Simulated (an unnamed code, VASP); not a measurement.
# CdF2: VASP beside the unnamed code

Aim: how closely do two programs agree when they are given the same cell, functional and k mesh? The cell is taken from a series of runs on this material, whose earlier steps may have relaxed, scaled, displaced or heated it; both programs get it as it stands.

Method: plane waves, with VASP 6.6.1 beside it; PBE, in the unnamed code.

**1. Starting point**

The cell holds 3 atoms: 1 Cd and 2 F. Its edges and angles: a = 3.551 Å, b = 3.551 Å, c = 28.128 Å, α = 90.0°, β = 90.0°, γ = 60.1°. Vacuum lies along c.

**2. The unnamed code: single point, PBE**

The unnamed code runs on its default PAW (the set named soft_2) files.

With cell and atoms fixed, the geometry can't cause a difference; cores, projectors, grids and the points listed under the comparison can.

input.yaml reads:

```yaml
crystal:
  lattice:
    - [3.4314250001, 0.9148337505, 0.0]
    - [0.919586417, 3.4301214125, 0.0]
    - [0.0, 0.0, 28.1284082774]
  atoms:
    - { symbol: Cd, position: [0.172069967, 0.3375915743, 0.3345768229] }
    - { symbol: F, position: [-0.161272087, 0.0042339623, 0.2991978191] }
    - { symbol: F, position: [0.50537604, 0.6709273734, 0.3699397227] }
  periodic: [true, true, false]
kpoints:
  mp_grid: { grid: [9, 9, 1] }
scf:
  occupations: { method: fixed }
hamiltonian:
  xc: pbe
  pseudopotentials: { kind: paw }
output:
  optics:
    e_range: [0, 15]
    de: 0.05
    sigma: 0.1
    nscf_kmesh: { grid: [16, 16, 1] }
    bands: { spectra_wanted_up_to: 15 }
```

Started as:

```bash
dft run input.yaml --threads 4 --pin off --max-ram 8192MiB --backend cpu --events-out ev --progress --plain --runs-dir out
```

Numbers of over 12 decimals in the logs are rounded to 6 here.

The program printed:

```text
Engine: dft, x86_64-unknown-linux-gnu
Pseudopotentials: kind: paw
Pseudopotential: Cd, paw, valence charge 20, recommended cutoff 420 eV (normal), Cd.paw
Pseudopotential: F, paw, valence charge 7, recommended cutoff 420 eV (normal), F.paw
Functional definition: PBE
  parameter kappa = 0.804
  parameter beta = 0.066725
  exchange = pbe_x(kappa = kappa, mu = beta*pi^2/3)
  correlation = pbe_c(beta = beta)
Crystal: 3 atoms, lattice volume = 307.414 Å³
Basis set: ecut = 420 eV, 5945 PW (Γ)
Bands: 21, of which v1, the nominal top of the filled ones, is band 17 counted from 1 (16 counted from 0)
Symmetry: 1 space group operations
Space group: P1 (ITA 1), of the structure as read, at distance tolerance 6.7e-5 Å
k-points: 41 of 81 (time reversal used)
Non-local potential: Cd, projectors of the file, l = 0: 3, l = 1: 2, l = 2: 2, l = 3: 1
Non-local potential: F, projectors of the file, l = 0: 2, l = 1: 2, l = 2: 1
PAW form: soft (Blöchl's): semilocal exchange-correlation on the pseudo side does not see the compensation charge
PAW one-centre angular grid: Cd, 590 points (default); XC on 64 Gauss nodes
PAW one-centre angular grid: F, 110 points (default); XC on 64 Gauss nodes
Initial density: superposition of atomic densities (neutral atoms: chi_scale 0, normalization atom), corrected by the library's trained network
Initial wavefunctions: pseudopotential atomic-orbital guess
Functional: x = pbe(κ = 0.804, μ = 0.219515), c = pbe(β = 0.066725)
SCF iter   1: F=—  HF=-9871.955748 eV  |F-HF|=—  |Δ(HF+E_count)|=         —  Δρ=5.37e-4  dr2=4.22e-3  ethr=1.77e-3  ⟨swp⟩=6.4  Hψ=4211  notcnv=0  defer=69
preconditioner: auto → none  [insulator: Δε(μ)=3.859 eV  Ē_g=14.454 eV  n_scr=16 (ndim 8)  ℏωp=10.8 eV  f_vac=0.838  ε∞_Penn≈1.6]
SCF iter   2: F=—  HF=-9871.955916 eV  |F-HF|=—  |Δ(HF+E_count)|=   1.68e-4  Δρ=3.26e-4  dr2=7.41e-4  ethr=1.24e-5  ⟨swp⟩=4.5  Hψ=2617  notcnv=0  defer=82
SCF iter   3: F=—  HF=-9871.956302 eV  |F-HF|=—  |Δ(HF+E_count)|=   3.86e-4  Δρ=4.90e-4  dr2=4.80e-4  ethr=2.18e-6  ⟨swp⟩=3.9  Hψ=1794  notcnv=0  defer=82
SCF iter   4: F=—  HF=-9871.956279 eV  |F-HF|=—  |Δ(HF+E_count)|=   2.36e-5  Δρ=5.26e-5  dr2=1.71e-5  ethr=1.41e-6  ⟨swp⟩=2.7  Hψ=1499  notcnv=0  defer=82
SCF iter   5: F=—  HF=-9871.956383 eV  |F-HF|=—  |Δ(HF+E_count)|=   1.04e-4  Δρ=1.23e-5  dr2=3.13e-7  ethr=5.04e-8  ⟨swp⟩=4.2  Hψ=1762  notcnv=0  defer=82
SCF iter   6: F=—  HF=-9871.956471 eV  |F-HF|=—  |Δ(HF+E_count)|=   8.75e-5  Δρ=5.53e-6  dr2=4.57e-8  ethr=9.21e-10  ⟨swp⟩=3.0  Hψ=1878  notcnv=0  defer=82
SCF iter   7: F=—  HF=-9871.956471 eV  |F-HF|=—  |Δ(HF+E_count)|=   4.75e-8  Δρ=5.07e-6  dr2=6.94e-8  ethr=1.34e-10  ⟨swp⟩=3.0  Hψ=1690  notcnv=0  defer=82
SCF iter   8: F=—  HF=-9871.956471 eV  |F-HF|=—  |Δ(HF+E_count)|=   1.45e-8  Δρ=6.51e-7  dr2=6.57e-10  ethr=1.34e-10  ⟨swp⟩=2.9  Hψ=1448  notcnv=0  defer=82
SCF iter   9: F=—  HF=-9871.956471 eV  |F-HF|=—  |Δ(HF+E_count)|=   1.44e-9  Δρ=2.82e-7  dr2=1.56e-10  ethr=1.93e-12  ⟨swp⟩=3.0  Hψ=1923  notcnv=0  defer=82
SCF iter  10: F=—  HF=-9871.956471 eV  |F-HF|=—  |Δ(HF+E_count)|=  7.28e-12  Δρ=9.42e-8  dr2=1.62e-11  ethr=1.00e-12  ⟨swp⟩=2.6  Hψ=1430  notcnv=0  defer=82
SCF iter  11: F=-9871.956471 eV  HF=-9871.956471 eV  |F-HF|=3.64e-12  |Δ(HF+E_count)|=  1.09e-11  Δρ=2.07e-8  dr2=8.94e-13  ethr=1.00e-12  ⟨swp⟩=15.7  Hψ=4587  notcnv=0
SCF 1 converged in 11 iterations: F = -9871.956471 eV  dr2 = 8.94e-13
  greatest PAW one-centre occupation: 1.000 electrons in one spin orbital (limit 2), on the Cd atom at site 0 (counted from 0), in its partial waves of l = 1
NSCF: frozen V_eff on 130 k-points
NSCF: frozen V_eff on 1 k-points
[...]
output.optics: what the bands over the 51 summed would add to eps1, eps2 and the energy-loss function is held between a lower and an upper bound (9 Lanczos steps). eps1, eps2 and their loss function (loss_summed_bands) are given on every row as the summed bands alone make them. Along an axis, on a row where the two bounds hold the loss function to about 1 % of the greater of itself and 0.5 % of |1/eps|, its cell (loss_completed) is given, with the completed eps1 and eps2 that it is formed of (a cell that is left empty reads nan in the table and null in the record). The two bounds hold it so along every axis on all 301 rows up to 15.000 eV. [rest of the remark cut]
SCF converged after 11 iterations
Free energy (F): -9871.956471 eV
Harris-Foulkes:  -9871.956471 eV  (|F-HF|=3.64e-12)
Internal energy: -9871.956471 eV  (E = F + TS)
E sigma→0 (E₀):  -9871.956471 eV
Fermi energy:    -8.792397 eV
--- Per-component energies (eV) ---
  E_band       = -994.760724
  E_kinetic    = 916.372728
  E_local      = -63120.529611  (includes V_loc(G=0)·N_el)
  E_nonlocal   = 183.625239
  E_hartree    = 31063.310155
  E_xc         = -334.588350
  E_vxc        = -423.767863  (∫ρ·V_xc dr)
  E_paw        = -4487.240933  (= ΣΔE_a)
  E_vpaw       = -677.085555  (= ΣTr[D̂ρ^β])
  E_aug_tail   = 0.004127  (compensation charges beyond the density's cutoff)
  E_ewald      = 25907.090175
  E_smearing   = -0.000000  (= −TS)
  E_closure    = 0.000000  (closes the sum)
  Σ components = -9871.956471   (vs F -9871.956471, Δ=0.00e0)
--- Band table (eV; the first three rows and the last of 41) ---
  k-point 0: bands = [... 13 lower, -9.9433, -9.5958, -8.7952, -8.7924, -4.9227, -1.5249 (-1.5249°), -0.1127, 0.1535]
  k-point 1: bands = [... 13 lower, -9.9152, -9.5454, -8.9539, -8.8186, -4.5838, -1.2889 (-1.2889°), 0.0712, 0.3559]
  k-point 2: bands = [... 13 lower, -10.0807, -9.4699, -9.2467, -8.8489, -3.7144, -0.6545 (-0.6545°), 0.6134, 0.9546]
  k-point 40: bands = [... 13 lower, -10.5981, -9.8441, -9.0824, -8.8833, -1.3325, 0.7767, 1.7263, 3.1016]
  ° read free of the cell's end (the report's vacuum.weakly_bound_levels)
```

It took 1.9 min on 4 threads of Intel Xeon Platinum 8259CL at 2.50GHz (Skylake/Cascade Lake), shared host; peak memory 3.1 GiB.

In the SCF lines HF is the Harris–Foulkes energy and dr2 the Hartree energy of the density residual, in eV; the loop may stop once dr2 is under the threshold and the program's other checks hold. Hψ counts applications of the Hamiltonian.

**3. VASP: single point, PBE**

The same cell, functional and mesh now go to VASP, with its own data sets.

Lines of VASP's logs that name or quote its potential files are left out.

INCAR reads:

```
SYSTEM = CdF2
PREC = Accurate
ENCUT = 520
EDIFF = 1E-06
NELM = 120
ISMEAR = 0
SIGMA = 0.01
LREAL = .FALSE.
ALGO = Normal
GGA = PE
NBANDS = 19
LORBIT = 11
LWAVE = .FALSE.
LCHARG = .FALSE.
ISIF = 2
LDIPOL = .TRUE.
IDIPOL = 3
DIPOL = 0.5 0.5 0.335
LVHAR = .TRUE.
LASPH = .TRUE.
GGA_COMPAT = .FALSE.
EFERMI = MIDGAP
NELMDL = -8
KPAR = 2
SYMPREC = 1E-04
```

POSCAR reads:

```
CdF2
1.0
    3.4314250001      0.9148337505      0.0000000000
    0.9195864170      3.4301214125      0.0000000000
    0.0000000000      0.0000000000     28.1284082774
Cd F
1 2
Direct
    0.1720699670      0.3375915743      0.3345768229
    0.8387345825      0.0042561898      0.2992058711
    0.5054053515      0.6709269588      0.3699477747
```

KPOINTS reads:

```
Automatic mesh
0
Gamma
9 9 1
0 0 0
```

Potentials, in the order of the species: Cd and F (PBE family, release 64).

Started as:

```bash
mpirun -np 2 vasp_std
```

The program printed:

```text
[banner, memory and clock lines left out]
running    2 mpi-ranks, on    1 nodes
 distrk:  each k-point on    1 cores,    2 groups
 distr:  one band on    1 cores,    1 groups

 POSCAR found type information on POSCAR CdF
 POSCAR found :  2 types and       3 ions
 LDA part: xc-table for (Slater+PW92), standard interpolation
 POSCAR, INCAR and KPOINTS ok, starting setup
 FFT: planning ... GRIDC
 FFT: planning ... GRID_SOFT
 FFT: planning ... GRID
 WAVECAR not read
 entering main loop
       N       E                     dE             d eps       ncg     rms          rms(c)
DAV:   1     0.229875051901E+03    0.22988E+03   -0.10087E+04  1062   0.100E+03
DAV:   2     0.148630696265E+02   -0.21501E+03   -0.20766E+03  1386   0.255E+02
DAV:   3    -0.121920466459E+02   -0.27055E+02   -0.26992E+02  1058   0.103E+02
DAV:   4    -0.125851447703E+02   -0.39310E+00   -0.39287E+00  1144   0.143E+01
DAV:   5    -0.125878103949E+02   -0.26656E-02   -0.26655E-02  1073   0.106E+00
DAV:   6    -0.125878464367E+02   -0.36042E-04   -0.36042E-04  1163   0.120E-01
DAV:   7    -0.125878470741E+02   -0.63738E-06   -0.63732E-06  1110   0.132E-02
DAV:   8    -0.125878470856E+02   -0.11485E-07   -0.11461E-07   854   0.174E-03    0.103E+01
DAV:   9    -0.106783975672E+02    0.19094E+01   -0.74669E+00  1374   0.425E+01    0.745E+00
DAV:  10    -0.107082485631E+02   -0.29851E-01   -0.87405E-01  1001   0.871E+00    0.473E+00
DAV:  11    -0.106907294813E+02    0.17519E-01   -0.27697E-01  1118   0.444E+00    0.106E+00
DAV:  12    -0.106742951503E+02    0.16434E-01   -0.76082E-02  1107   0.276E+00    0.154E-01
DAV:  13    -0.106752294690E+02   -0.93432E-03   -0.55737E-03  1071   0.818E-01    0.167E-01
DAV:  14    -0.106754496573E+02   -0.22019E-03   -0.44953E-04  1171   0.227E-01    0.671E-02
DAV:  15    -0.106757228565E+02   -0.27320E-03   -0.18769E-04  1110   0.110E-01    0.121E-02
DAV:  16    -0.106757810788E+02   -0.58222E-04   -0.50481E-06  1207   0.161E-02    0.822E-03
DAV:  17    -0.106759178289E+02   -0.13675E-03   -0.42334E-05  1129   0.458E-02    0.540E-03
DAV:  18    -0.106759406633E+02   -0.22834E-04   -0.37361E-06  1000   0.151E-02    0.228E-03
DAV:  19    -0.106759704995E+02   -0.29836E-04   -0.68984E-06  1122   0.116E-02    0.258E-03
DAV:  20    -0.106759724549E+02   -0.19554E-05   -0.22540E-07   954   0.382E-03    0.881E-04
DAV:  21    -0.106759758928E+02   -0.34379E-05   -0.41623E-07   900   0.302E-03    0.509E-04
DAV:  22    -0.106759761833E+02   -0.29053E-06   -0.26181E-08   935   0.845E-04
   1 F= -.10675976E+02 E0= -.10675976E+02  d E =0.000000E+00
```

Parts of OUTCAR (step 3):

```text
ion  position               nearest neighbor table
   1  0.172  0.338  0.335-   2 2.28   3 2.28   2 2.28   3 2.28   2 2.28   3 2.28
   2  0.839  0.004  0.299-   1 2.28   1 2.28   1 2.28
   3  0.505  0.671  0.370-   1 2.28   1 2.28   1 2.28

  LATTYP: Found a base centered orthorhombic cell.
 ALAT       =     3.5547158944
 B/A-ratio  =     1.7298086856
 C/A-ratio  =     7.9129835162

 Subroutine GETGRP returns: Found  4 space group operations
 (whereof  1 operations were pure point group operations)

The static configuration has the point symmetry C_1 .
 The point group associated with its full space group is C_2h.

 Found     25 irreducible k-points:

   k-points           NKPTS =     25   k-points in BZ     NKDIM =     25   number of bands    NBANDS=     19

   dimension x,y,z NGX =    28 NGY =   28 NGZ =  210
   dimension x,y,z NGXF=    56 NGYF=   56 NGZF=  420

   ENCUT  =  520.0 eV  38.22 Ry    6.18 a.u.   6.60  6.60 52.30*2*pi/ulx,y,z

   NELECT =      26.0000    total number of electrons

 k-points in reciprocal lattice and weights: Automatic mesh
   0.00000000  0.00000000  0.00000000       0.012
   0.11111111  0.00000000  0.00000000       0.049
   0.22222222 -0.00000000  0.00000000       0.049
   0.33333333 -0.00000000  0.00000000       0.049
   0.44444444 -0.00000000  0.00000000       0.049
   0.11111111  0.11111111  0.00000000       0.025
   0.22222222  0.11111111  0.00000000       0.049
   0.33333333  0.11111111  0.00000000       0.049
   0.44444444  0.11111111  0.00000000       0.049
[...]
0.44444444  0.44444444  0.00000000       0.025
  -0.44444444  0.44444444  0.00000000       0.025

 dipolmoment           0.000000      0.000000     -0.000005 electrons x Angstroem

 average (electrostatic) potential at core
       1 -45.6577       2 -84.1997       3 -84.1997

 E-fermi :  -5.9334

 k-point     1 :       0.0000    0.0000    0.0000
  band No.  band energies     occupation
    ...
      9      -8.9944      2.00000
     10      -8.9935      2.00000
     11      -8.6434      2.00000
     12      -7.8568      2.00000
     13      -7.8540      2.00000
     14      -4.0129      0.00000
     15      -0.5938      0.00000
     16       0.7996      0.00000
     17       1.0211      0.00000
     18       1.1206      0.00000
    ...

 k-point     2 :       0.1111    0.0000    0.0000
  band No.  band energies     occupation
    ...
      9      -9.0374      2.00000
     10      -8.9696      2.00000
     11      -8.5935      2.00000
     12      -8.0151      2.00000
     13      -7.8794      2.00000
     14      -3.6726      0.00000
     15      -0.3573      0.00000
     16       0.9877      0.00000
     17       1.2086      0.00000
     18       1.3224      0.00000
    ...

 k-point     3 :       0.2222   -0.0000    0.0000
  band No.  band energies     occupation
    ...
      9      -9.1979      2.00000
     10      -9.1392      2.00000
     11      -8.5175      2.00000
     12      -8.3076      2.00000
     13      -7.9087      2.00000
     14      -2.8010      0.00000
     15       0.2785      0.00000
     16       1.5416      0.00000
     17       1.7703      0.00000
     18       1.9202      0.00000
    ...

  Total        0.2628865      0.2628457      0.0436947      0.0128029      0.0021142      0.0021158
  in kB        1.3701114      1.3698986      0.2277277      0.0667264      0.0110188      0.0110273
  external PRESSURE =       0.9892459 kB  Pullay stress =       0.0000000 kB

  energy-cutoff  :      520.00
  volume of cell :      307.41
      direct lattice vectors                 reciprocal lattice vectors
     3.431425000  0.914833751  0.000000000     0.313856858 -0.084142358  0.000000000
     0.919586417  3.430121413  0.000000000    -0.083707488  0.313976137  0.000000000
     0.000000000  0.000000000 28.128408277     0.000000000  0.000000000  0.035551247

 POSITION                                       TOTAL-FORCE (eV/Angst)
 -----------------------------------------------------------------------------------
      0.90089      1.31540      9.41111         0.000000      0.000000      0.000000
      2.88197      0.78190      8.41618        -0.001241     -0.001240     -0.067122
      2.35124      2.76372     10.40604         0.001241      0.001240      0.067122
 -----------------------------------------------------------------------------------
    total drift:                                0.000053      0.000028     -0.000089

  FREE ENERGIE OF THE ION-ELECTRON SYSTEM (eV)
  ---------------------------------------------------
  free  energy   TOTEN  =       -10.6759761833 eV

  energy  without entropy=      -10.6759761833  energy(sigma->0) =      -10.67597618

 vacuum level on the upper side and lower side of the slab         0.941         0.941

 total charge
# of ion       s       p       d       tot
------------------------------------------
    1        0.253   0.198   9.680  10.130
    2        1.739   4.319   0.000   6.058
    3        1.739   4.319   0.000   6.058
--------------------------------------------------
tot          3.730   8.836   9.680  22.246

[... 3 further parts left out ...]
```

**4. Comparison**

Known differences besides the potentials themselves: fixed occupations in the unnamed code, narrow Gaussian smearing in VASP; the unnamed code cuts the interaction across the vacuum, VASP repeats the sheet with a dipole correction (LDIPOL); the data sets hold 34 valence electrons in the unnamed code (on its default PAW (the set named soft_2) files) and 26 in VASP; the cutoff is 420 eV in the unnamed code and 520 eV in VASP. Total energies have different zeros and are not compared.

Compared:

| quantity | unnamed code | VASP | difference |
| --- | --- | --- | --- |
| gap on the k mesh (eV) | 3.870 | 3.841 | +0.029 |

A gap on the mesh is an upper bound, since the band edges may lie between its points. Where the cell holds vacuum, a pressure given here is an average over it and none of the material.

**5. What came out**

| Item | Value |
| --- | --- |
| difference in gap on the k mesh (single point, PBE) | 0.029 eV |

In words: The difference in gap on the k mesh is 0.029 eV (single point, PBE), within the 0.08 eV picked in this series as the mark of a large difference. The data sets hold unlike numbers of valence electrons (34 in the unnamed code and 26 in VASP), so part of the differences may come from the potentials. VASP runs on this material, other cells and data sets included, that failed, so that no pair exists: single point, PBE (refused). How closely two codes agree says nothing of how well the functional describes the real material.

[Lines on the potential files, build, host, timing and source positions are cut from VASP's logs without a mark.]

[Logs are printed without paths, hosts, clocks, repeated set-up lines and the standing remarks that a program may print on its own settings, such as how far it seeks lower states.]

[Hosts, paths, dates, database ids (printed as entryN), source tags and the programs' standing remarks are cut or masked in the printed files.]

[VASP runs that did not converge can be left out without a line of their own.]
